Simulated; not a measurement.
# Ti4AlN3: elastic constants, part 2 of 2

This session takes Ti4AlN3 and sets out to relax to small forces and stress and compute the elastic constants.

DFT PBE, scalar-relativistic, plane waves, PAW.

## Step 3: Strained cells: the elastic tensor

Input file input.yaml:

```yaml
crystal:
  lattice:
    - [2.9960967071, 0.0, 0.0]
    - [-1.4980483535, 2.5946958605, 0.0]
    - [0.0, 0.0, 23.4602346526]
  atoms:
    - { symbol: Ti, position: [0.0, 0.0, 0.1540251897] }
    - { symbol: Ti, position: [0.0, 0.0, 0.6540251897] }
    - { symbol: Ti, position: [0.0, 0.0, 0.3459748103] }
    - { symbol: Ti, position: [0.0, 0.0, 0.8459748103] }
    - { symbol: Ti, position: [0.3333333333, 0.6666666667, 0.05373645] }
    - { symbol: Ti, position: [0.6666666667, 0.3333333333, 0.55373645] }
    - { symbol: Ti, position: [0.3333333333, 0.6666666667, 0.44626355] }
    - { symbol: Ti, position: [0.6666666667, 0.3333333333, 0.94626355] }
    - { symbol: Al, position: [0.3333333333, 0.6666666667, 0.25] }
    - { symbol: Al, position: [0.6666666667, 0.3333333333, 0.75] }
    - { symbol: "N", position: [0.0, 0.0, 0.0] }
    - { symbol: "N", position: [0.0, 0.0, 0.5] }
    - { symbol: "N", position: [0.6666666667, 0.3333333333, 0.1055165614] }
    - { symbol: "N", position: [0.3333333333, 0.6666666667, 0.6055165614] }
    - { symbol: "N", position: [0.6666666667, 0.3333333333, 0.3944834386] }
    - { symbol: "N", position: [0.3333333333, 0.6666666667, 0.8944834386] }
basis:
  ecutwfc: 420
kpoints:
  mp_grid: { grid: [15, 15, 2] }
hamiltonian:
  xc: pbe
scf:
  occupations: { method: fermi_dirac, width: 0.15 }
output:
  forces: true
  stress: true
  eigenvalues: true
elastic:
  mode: relaxed_ion
  amplitude: 0.005
  stencil: two_point
```

Command:

```bash
$ dft run input.yaml --threads 4 --pin off --max-ram 10240MiB --backend cpu --events-out ev --progress --plain --runs-dir out
```

Log:

```text
Warning: RAYON_NUM_THREADS=4 ignored (pool sized by the plan → 4); use --threads N
band count auto-derived: 90 (N_el = 132.0; filled up to band 66; 82 by the electrons, moments and atoms)
Engine: dft, x86_64-unknown-linux-gnu
Pseudopotentials: kind: paw
Pseudopotential: Ti, paw, valence charge 12, recommended cutoff 420 eV (normal), Ti.paw
Pseudopotential: Al, paw, valence charge 3, recommended cutoff 420 eV (normal), Al.paw
Pseudopotential: N, paw, valence charge 5, recommended cutoff 420 eV (normal), N.paw
Functional definition: PBE
  parameter kappa = 0.804
  parameter beta = 0.06672455060314922
  exchange = pbe_x(kappa = kappa, mu = beta*pi^2/3)
  correlation = pbe_c(beta = beta)
Crystal: 16 atoms, lattice volume = 182.379 Å³
Basis set: ecut = 420 eV, 3463 PW (Γ), exchange–correlation on 48×48×320 points (8 copies of the dense FFT grid, shifted against one another)
Bands: 90, of which v1, the nominal top of the filled ones, is band 66 counted from 1 (65 counted from 0)
Symmetry: 24 space group operations
Space group: P63/mmc (ITA 194), of the structure as read, at distance tolerance 5.7e-5 Å
k-points: 54 of 450
Non-local potential: Ti, projectors of the file, l = 0: 3, l = 1: 2, l = 2: 3, l = 3: 1
Non-local potential: Al, projectors of the file, l = 0: 2, l = 1: 2, l = 2: 1
Non-local potential: N, projectors of the file, l = 0: 2, l = 1: 2, l = 2: 1
PAW form: soft (Blöchl's): semilocal exchange-correlation on the pseudo side does not see the compensation charge
PAW one-centre angular grid: Ti, 590 points (default); XC on 64 Gauss nodes
PAW one-centre angular grid: Al, 110 points (default); XC on 64 Gauss nodes
PAW one-centre angular grid: N, 110 points (default); XC on 64 Gauss nodes
Initial density: superposition of atomic densities (neutral atoms: chi_scale 0, normalization atom), corrected by the library's trained network
Initial wavefunctions: pseudopotential atomic-orbital guess
Functional: x = pbe(κ = 0.804, μ = 0.2195149727645171), c = pbe(β = 0.06672455060314922)
SCF iter   1: F=—  HF=-23400.039611 eV  |F-HF|=—  |Δ(HF+E_count)|=         —  Δρ=3.28e-3  dr2=1.38e-1  ethr=1.77e-3  ⟨swp⟩=5.2  Hψ=18739  notcnv=0
preconditioner: auto → Kerker (q_TF=auto, 2.585 Å⁻¹)  [metal: Δε(μ)=0.027 eV  Ē_g=8.000 eV  σ=0.150 eV  W_gap=0.04  n_scr=60 (ndim 8)  ℏωp=22.7 eV  f_vac=0.000  D(μ)=4.70/eV (n_scr^D=16)]
SCF iter   2: F=—  HF=-23400.036879 eV  |F-HF|=—  |Δ(HF+E_count)|=   2.73e-3  Δρ=1.61e-3  dr2=4.37e-2  ethr=1.05e-4  ⟨swp⟩=1.0  Hψ=5616  notcnv=0
SCF iter   3: F=—  HF=-23400.035795 eV  |F-HF|=—  |Δ(HF+E_count)|=   1.08e-3  Δρ=3.23e-4  dr2=3.66e-3  ethr=3.31e-5  ⟨swp⟩=1.0  Hψ=4860  notcnv=0
SCF iter   4: F=—  HF=-23400.035606 eV  |F-HF|=—  |Δ(HF+E_count)|=   1.90e-4  Δρ=1.38e-4  dr2=7.48e-5  ethr=2.77e-6  ⟨swp⟩=1.0  Hψ=4860  notcnv=0
SCF iter   5: F=—  HF=-23400.035396 eV  |F-HF|=—  |Δ(HF+E_count)|=   2.10e-4  Δρ=3.64e-5  dr2=6.27e-6  ethr=5.67e-8  ⟨swp⟩=2.0  Hψ=5983  notcnv=0
SCF iter   6: F=—  HF=-23400.035462 eV  |F-HF|=—  |Δ(HF+E_count)|=   6.57e-5  Δρ=1.25e-5  dr2=1.41e-6  ethr=4.75e-9  ⟨swp⟩=2.0  Hψ=6173  notcnv=0
SCF iter   7: F=—  HF=-23400.035462 eV  |F-HF|=—  |Δ(HF+E_count)|=   9.72e-8  Δρ=3.32e-6  dr2=6.85e-8  ethr=1.07e-9  ⟨swp⟩=1.1  Hψ=4873  notcnv=0
SCF iter   8: F=—  HF=-23400.035462 eV  |F-HF|=—  |Δ(HF+E_count)|=   5.56e-9  Δρ=1.07e-6  dr2=2.52e-9  ethr=5.19e-11  ⟨swp⟩=2.0  Hψ=6308  notcnv=0
SCF iter   9: F=—  HF=-23400.035462 eV  |F-HF|=—  |Δ(HF+E_count)|=  4.47e-10  Δρ=2.26e-7  dr2=2.25e-10  ethr=1.91e-12  ⟨swp⟩=2.0  Hψ=6632  notcnv=0
SCF iter  10: F=—  HF=-23400.035462 eV  |F-HF|=—  |Δ(HF+E_count)|=  2.91e-11  Δρ=5.43e-8  dr2=1.37e-11  ethr=1.70e-13 (applied; sched 1.00e-12)  ⟨swp⟩=2.1  Hψ=5687  notcnv=0
SCF iter  11: F=—  HF=-23400.035462 eV  |F-HF|=—  |Δ(HF+E_count)|=  3.64e-12  Δρ=1.77e-8  dr2=1.29e-12  ethr=1.04e-14 (applied; sched 1.00e-12)  ⟨swp⟩=2.9  Hψ=8288  notcnv=0
SCF iter  12: F=—  HF=-23400.035462 eV  |F-HF|=—  |Δ(HF+E_count)|=    0.00e0  Δρ=6.63e-9  dr2=1.02e-13  ethr=9.76e-16 (applied; sched 1.00e-12)  ⟨swp⟩=2.2  Hψ=6819  notcnv=0
SCF iter  13: F=-23400.035462 eV  HF=-23400.035462 eV  |F-HF|=3.64e-12  |Δ(HF+E_count)|=    0.00e0  Δρ=1.66e-9  dr2=8.55e-15  ethr=1.00e-12  ⟨swp⟩=3.3  Hψ=12446  notcnv=0
SCF 1 converged in 13 iterations: F = -23400.035462 eV  dr2 = 8.55e-15
[... 2 lines left out ...]
Symmetry: 8 space group operations
k-points: 128 of 450
[... 17 lines left out ...]
SCF 2 converged in 13 iterations: F = -23400.029563 eV  dr2 = 1.07e-14
relax step   1: F+E_penalty+E_count = -23400.02956253 eV  Δ(F+E_penalty+E_count) = +0.000e0 eV  max|allowed force component| = 3.519e-2 eV/Å  Δτ_max = 0.0000 Å  (13 SCF iters, accepted)
[... from here on, the SCF cycles and remarks between the steps are left out, and one step in 2 is shown ...]
relax step   2: F+E_penalty+E_count = -23400.02977923 eV  Δ(F+E_penalty+E_count) = -2.167e-4 eV  max|allowed force component| = 8.854e-3 eV/Å  Δτ_max = 0.0079 Å  (11 SCF iters, accepted)
relax step   4: F+E_penalty+E_count = -23400.02983224 eV  Δ(F+E_penalty+E_count) = -8.743e-6 eV  max|allowed force component| = 1.277e-3 eV/Å  Δτ_max = 0.0009 Å  (9 SCF iters, accepted)
relax step   1: F+E_penalty+E_count = -23400.02968140 eV  Δ(F+E_penalty+E_count) = +0.000e0 eV  max|allowed force component| = 3.452e-2 eV/Å  Δτ_max = 0.0000 Å  (13 SCF iters, accepted)
relax step   3: F+E_penalty+E_count = -23400.02993684 eV  Δ(F+E_penalty+E_count) = -1.704e-6 eV  max|allowed force component| = 2.730e-4 eV/Å  Δτ_max = 0.0003 Å  (8 SCF iters, accepted)
relax step   5: F+E_penalty+E_count = -23400.02993687 eV  Δ(F+E_penalty+E_count) = -1.281e-9 eV  max|allowed force component| = 8.091e-6 eV/Å  Δτ_max = 0.0000 Å  (13 SCF iters, accepted)
relax step   2: F+E_penalty+E_count = -23400.03020413 eV  Δ(F+E_penalty+E_count) = -5.665e-4 eV  max|allowed force component| = 1.515e-2 eV/Å  Δτ_max = 0.0074 Å  (12 SCF iters, accepted)
relax step   4: F+E_penalty+E_count = -23400.03030969 eV  Δ(F+E_penalty+E_count) = -1.444e-6 eV  max|allowed force component| = 2.360e-3 eV/Å  Δτ_max = 0.0001 Å  (9 SCF iters, accepted)
relax step   1: F+E_penalty+E_count = -23400.02970843 eV  Δ(F+E_penalty+E_count) = +0.000e0 eV  max|allowed force component| = 5.918e-2 eV/Å  Δτ_max = 0.0000 Å  (13 SCF iters, accepted)
relax step   3: F+E_penalty+E_count = -23400.03040129 eV  Δ(F+E_penalty+E_count) = -3.211e-6 eV  max|allowed force component| = 1.339e-4 eV/Å  Δτ_max = 0.0004 Å  (10 SCF iters, accepted)
relax step   1: F+E_penalty+E_count = -23400.03304330 eV  Δ(F+E_penalty+E_count) = +0.000e0 eV  max|allowed force component| = 2.472e-2 eV/Å  Δτ_max = 0.0000 Å  (11 SCF iters, accepted)
relax step   3: F+E_penalty+E_count = -23400.03328756 eV  Δ(F+E_penalty+E_count) = -2.129e-5 eV  max|allowed force component| = 1.945e-3 eV/Å  Δτ_max = 0.0014 Å  (9 SCF iters, accepted)
relax step   5: F+E_penalty+E_count = -23400.03328907 eV  Δ(F+E_penalty+E_count) = -1.962e-7 eV  max|allowed force component| = 2.307e-4 eV/Å  Δτ_max = 0.0001 Å  (8 SCF iters, accepted)
relax step   1: F+E_penalty+E_count = -23400.03304330 eV  Δ(F+E_penalty+E_count) = +0.000e0 eV  max|allowed force component| = 2.472e-2 eV/Å  Δτ_max = 0.0000 Å  (11 SCF iters, accepted)
relax step   3: F+E_penalty+E_count = -23400.03328904 eV  Δ(F+E_penalty+E_count) = -9.558e-7 eV  max|allowed force component| = 6.898e-4 eV/Å  Δτ_max = 0.0003 Å  (9 SCF iters, accepted)
relax step   5: F+E_penalty+E_count = -23400.03328910 eV  Δ(F+E_penalty+E_count) = -1.721e-9 eV  max|allowed force component| = 1.548e-5 eV/Å  Δτ_max = 0.0000 Å  (13 SCF iters, accepted)
[... 19 lines left out ...]
SCF 37 converged in 14 iterations: F = -23400.033289 eV  dr2 = 7.04e-19
SCF converged after 13 iterations
Free energy (F): -23400.035462 eV
Harris-Foulkes:  -23400.035462 eV  (|F-HF|=3.64e-12)
Internal energy: -23399.661870 eV  (E = F + TS)
E sigma→0 (E₀):  -23399.848666 eV
Entropy (-TS):   -0.373592 eV (-23.349 meV/atom)
Fermi energy:    14.554006 eV
--- Per-component energies (eV) ---
  E_band       = -1028.269012
  E_kinetic    = 3030.401249
  E_local      = -13208.131052  (includes V_loc(G=0)·N_el)
  E_nonlocal   = 344.931856
  E_hartree    = 5899.156645
  E_xc         = -1233.895189
  E_vxc        = -1511.493458  (∫ρ·V_xc dr)
  E_paw        = -10075.023238  (= ΣΔE_a)
  E_vpaw       = -1482.292329  (= ΣTr[D̂ρ^β])
  E_aug_tail   = 0.001426  (compensation charges beyond the density's cutoff)
  E_ewald      = -8157.103567
  E_smearing   = -0.373592  (= −TS)
  E_closure    = -0.000000  (closes the sum)
  Σ components = -23400.035462   (vs F -23400.035462, Δ=0.00e0)
--- Forces (eV/Å), atoms counted from 1 ---
  atom   1  Ti     0.00000000     0.00000000    -0.00001505
  atom   2  Ti    -0.00000000    -0.00000000    -0.00001505
  atom   3  Ti     0.00000000     0.00000000     0.00001505
  atom   4  Ti    -0.00000000    -0.00000000     0.00001505
  atom   5  Ti    -0.00000000    -0.00000000     0.00002649
  atom   6  Ti     0.00000000     0.00000000     0.00002649
  atom   7  Ti    -0.00000000    -0.00000000    -0.00002649
  atom   8  Ti     0.00000000     0.00000000    -0.00002649
  atom   9  Al    -0.00000000    -0.00000000     0.00000000
  atom  10  Al     0.00000000     0.00000000     0.00000000
  atom  11  N     -0.00000000    -0.00000000    -0.00000000
  atom  12  N     -0.00000000    -0.00000000     0.00000000
  atom  13  N     -0.00000000    -0.00000000     0.00004215
  atom  14  N      0.00000000     0.00000000     0.00004215
  atom  15  N     -0.00000000    -0.00000000    -0.00004215
  atom  16  N      0.00000000     0.00000000    -0.00004215
  max |Σ_I F_I| component: 3.47e-17 eV/Å
--- Stress (GPa, compression-positive) ---
        0.000384       0.000000       0.000000
        0.000000       0.000384       0.000000
        0.000000       0.000000       0.000134
  P = ⅓ Tr σ = 0.0003 GPa (0.003 kbar)
--- Band table (eV; the first three rows and the last of 54) ---
[... 4 lines left out ...]
--- Elastic constants: 3 strain directions × 2 members + reference (group order 24) ---
  dense FFT box of the reference and of every strained cell: 24×24×160
  strains applied: 11, 33, 23; error gains: componentwise 1.00 (the most a stress slope's error grows in a printed constant), spectral 1.41 (1 for all six strains in a standard setting)
  C = ∂σ_k/∂η_j (tension-positive GPa; Voigt order 11 22 33 23 13 12):
       393.047     98.270    103.539      0.000      0.000      0.000
        98.270    393.047    103.539      0.000      0.000      0.000
       103.511    103.511    357.764      0.000      0.000      0.000
         0.000      0.000      0.000    153.150     -0.000      0.000
         0.000      0.000      0.000     -0.000    153.150      0.000
         0.000     -0.000     -0.000      0.000      0.000    147.389
  reference stress σ⁰ (GPa):     -0.000     -0.000     -0.000     -0.000     -0.000     -0.000
  C* (energy form; C + prestress term) asymmetry max|C*_kj − C*_jk| = 2.789e-2 GPa — a small one proves nothing (zero by symmetry where the batch's group is 432, −43m or m−3m); a large one is finite-difference/SCF noise where every solve meets its electron count
  moduli (Voigt/Reuss/Hill, GPa): K = 194.94/194.69/194.82   G = 146.64/146.17/146.40   E = 351.23   ν = 0.200
  mechanically stable: yes (min eigenvalue of sym C = 147.39 GPa)
  strain η (Voigt 11):  stress-route row diagonal C_11 = 393.05 GPa, energy-path curvature d²(F+E_count+ΔE)/dδ²/Ω₀ = 393.09 GPa
         δ    σ_11 (GPa)             F (eV)   n_scf  n_hpsi   n_pw
    -5.000e-3      -1.9977      -23400.0298324      14  221470   3608   relax 5 steps, max|allowed force component| 1.60e-5 eV/Å
     5.000e-3       1.9328      -23400.0299369      14  222196   3632   relax 5 steps, max|allowed force component| 8.09e-6 eV/Å
  strain η (Voigt 33):  stress-route row diagonal C_33 = 357.76 GPa, energy-path curvature d²(F+E_count+ΔE)/dδ²/Ω₀ = 357.73 GPa
         δ    σ_33 (GPa)             F (eV)   n_scf  n_hpsi   n_pw
    -5.000e-3      -1.8137      -23400.0303107      14   93562   3606   relax 5 steps, max|allowed force component| 3.23e-5 eV/Å
     5.000e-3       1.7639      -23400.0304013      14   93539   3645   relax 4 steps, max|allowed force component| 7.13e-6 eV/Å
  strain η (Voigt 23):  stress-route row diagonal C_44 = 153.15 GPa, energy-path curvature d²(F+E_count+ΔE)/dδ²/Ω₀ = 153.18 GPa
         δ    σ_23 (GPa)             F (eV)   n_scf  n_hpsi   n_pw
    -5.000e-3      -0.7657      -23400.0332891      14  222087   3614   relax 6 steps, max|allowed force component| 4.30e-5 eV/Å
     5.000e-3       0.7658      -23400.0332891      14  221953   3614   relax 5 steps, max|allowed force component| 1.55e-5 eV/Å
```

Run time: 44 min. Hardware: 4 threads of Intel Xeon at 2.50GHz (Skylake/Cascade Lake), shared host; peak memory 2.1 GiB.

What follows for a polycrystal (Hill averages; density 4.743 g/cm³):

| quantity | value |
| --- | --- |
| bulk modulus B | 194.8 GPa |
| shear modulus G | 146.4 GPa |
| B/G | 1.33 |
| universal anisotropy index | 0.02 |
| sound speeds v_l, v_t | 9068, 5556 m/s |
| Debye temperature Θ | 811 K |

## Step 4: What came out

The summary covers parts 1 to 2.

| quantity | value |
| --- | --- |
| C11, C12, C44 (relaxed-ion) | 393, 98, 153 GPa |
| C33, C13, C66 (relaxed-ion) | 358, 104, 147 GPa |
| B, G, E (Hill) (relaxed-ion) | 195, 146, 351 GPa |
| Poisson ratio (relaxed-ion) | 0.20 |
| Debye temperature | 811 K |

The tensor is positive definite (least eigenvalue 147 GPa), so the crystal resists every homogeneous strain. By Pugh's rule of thumb B/G = 1.33 (under 1.75) points to a brittle solid; the elastic response is close to isotropic. A measured bulk modulus of Ti4AlN3 is 216 GPa (powder; a printed reference work, monograph); the calculated 195 GPa misses it by -9.8 %. The run is for a static lattice at zero temperature.
